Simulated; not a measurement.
CuO:

```
Cu O
1.0
     0.00000    2.11656    2.11656
     2.11656    0.00000    2.11656
     2.11656    2.11656    0.00000
Cu O
1 1
Direct
  0.02950 0.02810 0.90803
  0.47050 0.47190 0.59197
```

The cell comes from a database or a generator and needn't be the stable form of this composition.

```yaml
Program: an electronic-structure code
Task: relaxation of cell and atoms
Functional: PBE
Potentials_or_basis: built-in PAW
Cutoff: "420 eV (not typed: the program's choice for these potentials)"
k_mesh: 11 × 11 × 11
Occupations: fermi-dirac, width 0.05 eV
Spin: no spin polarisation
Hubbard_terms: Cu d U = 4.5 eV
```

At the start: volume 9.48 Å³/atom.

Q: Where does the relaxation end?

A: It ends after 11 steps and the volume is 9.69 Å³/atom (+2.2 %); space group Fm-3m (No. 225, to 0.05 Å).

The path:
| step | energy change (eV) | largest force (eV/Å) | volume (Å³) |
| --- | --- | --- | --- |
| 1 | 0.0000 | 1.2160 | 18.96 |
| 2 | -0.0959 | 0.9588 | 19.79 |
| 3 | -0.1924 | 0.9383 | 20.49 |
| 4 | -0.3361 | 0.4120 | 20.96 |
| 5 | -0.4546 | 0.0834 | 20.13 |
| 6 | -0.4753 | 0.0091 | 19.28 |
| 7 | -0.4754 | 0.0036 | 19.33 |
| 8 | -0.4754 | 0.0006 | 19.35 |
| 9 | -0.4777 | 0.0006 | 19.35 |
| 10 | -0.4776 | 0.0000 | 19.38 |
| 11 | -0.4777 | 0.0000 | 19.38 |

Final structure:
```
CELL_PARAMETERS angstrom
0.00003 2.13203 2.13038
2.13304 0.00002 2.13039
2.13304 2.13203 0.00002
ATOMIC_POSITIONS crystal
Cu 0.00000 0.00000 0.00000
O 0.50000 0.50000 0.50000
```

Caveat: the electronic state changed during the relaxation; the plane-wave basis is chosen anew once the cell has moved, so the energies of steps on either side of that aren't comparable; the pressure holds a Pulay correction of +0.8 GPa for the finite cutoff; an odd number of electrons without spin polarisation forces a metal; a magnetic or distorted state may lie lower; the run has no spin polarisation; U without spin polarisation on a metal has little footing.

Cost: the PBE+U cell relaxation behind this (2 atoms in its input) took 3.3 min (wall time) on 2 threads of Arm Neoverse V1, with a peak memory of 0.61 GiB. Command: `dft run input.yaml --threads 2 --pin off --max-ram 5632MiB --backend cpu --events-out ev --progress --plain --runs-dir out`. The host was shared with other jobs. The program was a development build.
